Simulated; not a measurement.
**PH₆NO₄, one structure, two calculations**

Cell: a computed structure from the Materials Project (it need not be an observed phase), taken as it stands.

```cif
data_PH6NO4
_symmetry_space_group_name_H-M 'I-42d'
_symmetry_Int_Tables_number 122
_cell_length_a 7.7367
_cell_length_b 7.7367
_cell_length_c 7.0355
_cell_angle_alpha 90.000
_cell_angle_beta 90.000
_cell_angle_gamma 90.000
loop_
_atom_site_label
_atom_site_type_symbol
_atom_site_symmetry_multiplicity
_atom_site_Wyckoff_symbol
_atom_site_fract_x
_atom_site_fract_y
_atom_site_fract_z
H1 H 16 e 0.3946 0.9870 0.3379
H9 H 8 d 0.3660 0.7500 0.6250
P P 4 a 0.0000 0.5000 0.2500
N N 4 b 0.5000 0.0000 0.2500
O O 16 e 0.3626 0.9067 0.6234
```

One atom of each set is listed; the run and its k-mesh use a cell of 24 atoms with edges of 6.50, 6.50, 6.50 Å.

First run. Method: Kohn–Sham DFT, PBE, plane waves and PAW, scalar-relativistic, 420 eV cutoff, Γ-centred 4×4×4 k-points, Fermi–Dirac smearing 0.02 eV.

```csv
site,V_zz (10²¹ V/m²),η
H1,3.14,0.03
H9,0.49,0.06
P,0.44,0.00
N,0.065,0.00
O,9.57,0.58
```

Second run. The same atoms and settings, except that the functional is r2SCAN and the cutoff is 500 eV.

Question: What does the second run give?

Answer: 

```csv
site,V_zz,η,change of V_zz
H1,3.07,0.03,-0.07
H9,0.35,0.09,-0.14
P,0.48,0.00,+0.04
N,0.047,0.00,-0.02
O,9.75,0.57,+0.18
```

The largest change of V_zz is on O, from 9.57 to 9.75. In per cent, |V_zz| changes by -2 on H, +2 on O (all sites that start above 0.5).

The lattice is static: at room temperature ammonium may turn and average the couplings of its hydrogen.
For the second run: At this cell the principal stresses reach 5 GPa in size with r2SCAN, which can matter for small gradients. The largest force is 0.6 eV/Å, so the atoms aren't at the calculated equilibrium and relaxing them would move these values.

Of two timed runs behind this (inputs of 24 atoms), the shorter took 22 s of wall time and the longer 38 s, on one thread of Arm Neoverse V2. Launch command: `dft run input.yaml --threads 1 --pin off --max-ram 2560MiB --backend cpu --events-out ev --progress --plain --runs-dir out`. The hosts were shared with other jobs. The program was a development build.
